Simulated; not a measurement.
Input and command of a plane-wave DFT calculation:

```yaml
crystal:
  lattice:
    - [0.0, 2.0580546432, 2.0580546432]
    - [2.0580546432, 0.0, 2.0580546432]
    - [2.0580546432, 2.0580546432, 0.0]
  atoms:
    - { symbol: Au, position: [0.0, 0.0, 0.0] }
basis:
  ecutwfc: 420
kpoints:
  mp_grid: { grid: [18, 18, 18] }
hamiltonian:
  xc: pbe
scf:
  occupations: { method: gaussian, width: 0.1 }
output:
  forces: true
  stress: true
  eigenvalues: true
```

```bash
dft run input.yaml --threads 1 --pin off --max-ram 2560MiB --backend cpu --events-out ev --progress --plain --runs-dir out
```

Processor: Intel(R) Xeon(R) Platinum 8488C (Sapphire Rapids), 1 thread, on a host shared with other jobs.

Q: How long does it run, and how much memory does it take?

A: About 1.5 s on 1 thread of Intel(R) Xeon(R) Platinum 8488C (Sapphire Rapids) (shared host), peak memory 0.33 GiB. It solves 14 bands at 195 k points (the mesh reduced by the symmetry that the task leaves, which can be less than the crystal's) with about 331 plane waves, in 6 SCF iterations.
